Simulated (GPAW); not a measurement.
# BaTaO3 in GPAW: the effect of strain hydrostatic

BaTaO3:

```
CELL_PARAMETERS angstrom
3.96561 0.00000 0.00000
0.00000 3.96561 0.00000
0.00000 0.00000 3.96561
ATOMIC_POSITIONS crystal
Ta 0.50000 0.50000 0.50000
Ba 0.00000 0.00000 0.00000
O 0.50000 0.50000 0.00000
O 0.50000 0.00000 0.50000
O 0.00000 0.50000 0.50000
```

The cell comes from a database or a generator and needn't be the stable form of this composition.

Alike in all runs:

| Item | Value |
| --- | --- |
| Program | GPAW 26.7.0 |
| Task | band structure |
| Functional | PBEsol |
| Potentials or basis | PAW data sets generated in the run's folder for this functional |
| Cutoff | 800 eV |
| Basis | pw |
| k mesh | 7 × 7 × 7 |
| Occupations | fermi-dirac, width 0.05 eV |
| Spin | no spin polarisation |
| Maxiter | 150 |
| Band path | GXMGRX,MR |
| Band points | 80 |

Question: One run gave: pressure -1.7 GPa. Which strain hydrostatic did it use?
A. 0.02
B. -0.04
C. 0
D. 0.01
E. -0.01

Answer: E.

| strain hydrostatic | pressure (GPa) |
| --- | --- |
| -0.04 | 19.6 |
| -0.02 | 4.4 |
| -0.01 | -1.7 |
| 0 | -7.0 |
| 0.01 | -11.5 |
| 0.02 | -15.4 |
| 0.04 | -21.4 |

Caveats: the density grid can change from cell to cell, which puts small steps into energies and stress; an odd number of electrons without spin polarisation forces a metal; a magnetic or distorted state may lie lower.

Run times: 7 timed runs behind this (PBEsol band structure; inputs of 5 atoms) needed 1.7 to 2.2 min of wall time each (median 1.9 min), on one thread of Intel Xeon 6975P-C (Granite Rapids). The hosts were shared with other jobs.
